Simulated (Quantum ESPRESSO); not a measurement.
**GaSe: equation of state with PBEsol**

GaSe:

```
Se Ga
1.0
     1.88709    1.08951    8.70470
    -1.88709    1.08951    8.70470
     0.00000   -2.17902    8.70470
Se Ga
2 2
Direct
  0.57597 0.57597 0.57597
  0.75767 0.75767 0.75767
  0.95354 0.95354 0.95354
  0.04681 0.04681 0.04681
```

Measurements of this composition are mostly on another form, of space group No. 187.

```
Program             : Quantum ESPRESSO 7.5
Task                : equation of state
Functional          : PBEsol
Potentials or basis : GBRV 1.5 PBEsol
Cutoff              : 762 eV
Density cutoff      : 6095 eV
k mesh              : 8 × 8 × 8
Occupations         : fermi-dirac, width 0.05 eV
Spin                : no spin polarisation
```

```json
{
  "Equilibrium volume": "26.61 Å³/atom",
  "Bulk modulus at fixed shape and positions": "54 GPa",
  "Pressure derivative of the bulk modulus": "4.5 (rough: it moves with the points fitted)"
}
```

Energy against volume, from the lowest point:
| volume (Å³/atom) | energy (meV/atom) |
| --- | --- |
| 25.235 | 12.75 |
| 25.772 | 4.32 |
| 26.308 | 0.22 |
| 26.845 | 0.00 |
| 27.382 | 3.24 |

All runs of the series together: 50 min on 2 threads of Arm Neoverse V2 (shared host).

Caveat: the cell was scaled at fixed shape and fractional positions, which overstates the stiffness of a crystal with free parameters, most of all of layers and chains.
